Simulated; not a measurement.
## Cu2Se (Berzelianite): band structure with Slater exchange only

The system is Cu2Se (Berzelianite).

```
CELL_PARAMETERS angstrom
0.00000 2.71069 2.71069
2.71069 0.00000 2.71069
2.71069 2.71069 0.00000
ATOMIC_POSITIONS crystal
Se 0.00000 0.00000 0.00000
Cu 0.50000 0.50000 0.50000
Cu 0.75000 0.75000 0.75000
```

The cell isn't the ideal one: volume scaled by 0.8.

```yaml
Program: an electronic-structure code
Task: band structure
Functional: Slater exchange only
Potentials_or_basis: all-electron LAPW, scalar-relativistic
Cutoff: 359 eV (chosen from the basis error)
Basis_error_allowed: 0.001 eV/atom
k_mesh: 6 × 6 × 6
Occupations: gaussian, width 0.05 eV
Spin: non-collinear spin, antiferromagnetic start
Starting_moments: "[[0.0, 0.0, 0.0], [0.424, 0.424, 0.0], [-0.424, -0.424, -0.0]] μB"
```

```yaml
Pressure: 25.6 GPa
Band_gap_along_the_path: none (metal or under the smearing width)
Net_moment: 0.00 μB per cell
Absolute_moment: 0.00 μB per cell
```

Levels at the corners of the path, in eV from the Fermi level:
```csv
point,band 59,band 60,band 61,band 62,band 63,band 64,band 65,band 66
Γ,-0.22,-0.22,-0.22,-0.22,-0.22,-0.22,5.36,5.36
X,-2.16,-2.16,-2.16,-2.16,-0.20,-0.20,3.58,3.58
W,-2.19,-2.19,-2.10,-2.10,3.15,3.15,4.02,4.02
K,-2.17,-2.17,-1.89,-1.89,1.03,1.03,4.88,4.88
Γ,-0.22,-0.22,-0.22,-0.22,-0.22,-0.22,5.36,5.36
L,-0.22,-0.22,-0.22,-0.22,0.75,0.75,3.62,3.62
U,-2.17,-2.17,-1.89,-1.89,1.03,1.03,4.88,4.88
W,-2.19,-2.19,-2.10,-2.10,3.15,3.15,4.02,4.02
```

Moments on the atoms (μB; x, y, z):
```
Se  0.00 0.00 0.00
Cu  0.00 0.00 0.00
Cu  0.00 0.00 0.00
```

Run time: 3 min on 2 threads of Arm Neoverse N1, with other jobs on the host, peak memory 0.71 GiB.

Caveat: the k mesh is thin for a metal, which can move the energy by tens of meV per atom; the starting moments weren't kept.
